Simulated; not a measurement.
Cs:

```
Cs
1.0
    -2.75008    2.75008    4.09724
     2.75008   -2.75008    4.09724
     2.75008    2.75008   -4.09724
Cs
1
Direct
  0.00000 0.00000 0.00000
```

This isn't the form of Cs at room conditions, which is bcc.

| Quantity | Value |
| --- | --- |
| Program | unnamed code |
| Task | single point |
| Functional | PBE |
| Potentials or basis | all-electron LAPW, scalar-relativistic |
| Cutoff | 40 eV (chosen from the basis error) |
| Basis error allowed | 0.001 eV/atom |
| k mesh | 7 × 7 × 7 |
| Occupations | fermi-dirac, width 0.05 eV |
| Spin | no spin polarisation |

On this cell: pressure -0.1 GPa; band gap on the k mesh none (metal or under the smearing width).

The same run follows on a disturbed copy (cell strained at random at fixed volume):

```
Cs
1.0
    -2.79736    2.74248    4.08119
     2.80496   -2.73774    4.08311
     2.76682    2.70720   -4.07801
Cs
1
Direct
  0.00394 0.99973 0.00148
```

What changes?

The energy (extrapolated to zero smearing) moves by +0.2 meV/atom; pressure -0.1 GPa; band gap on the k mesh none (metal or under the smearing width).

Stress tensor (GPa, compression positive):
```
-0.13  0.00  0.00
 0.00 -0.05  0.00
 0.00  0.00 -0.14
```

Cost: of two timed runs behind this (PBE single point), the shorter needed 2.3 s of wall time and the longer 7.2 s, on one thread of Arm Neoverse V1. Launch command: `dft run input.yaml --threads 1 --pin off --max-ram 3072MiB --backend cpu --events-out ev --progress --plain --runs-dir out`. The hosts were shared, so the times are rough. The program was a development build.
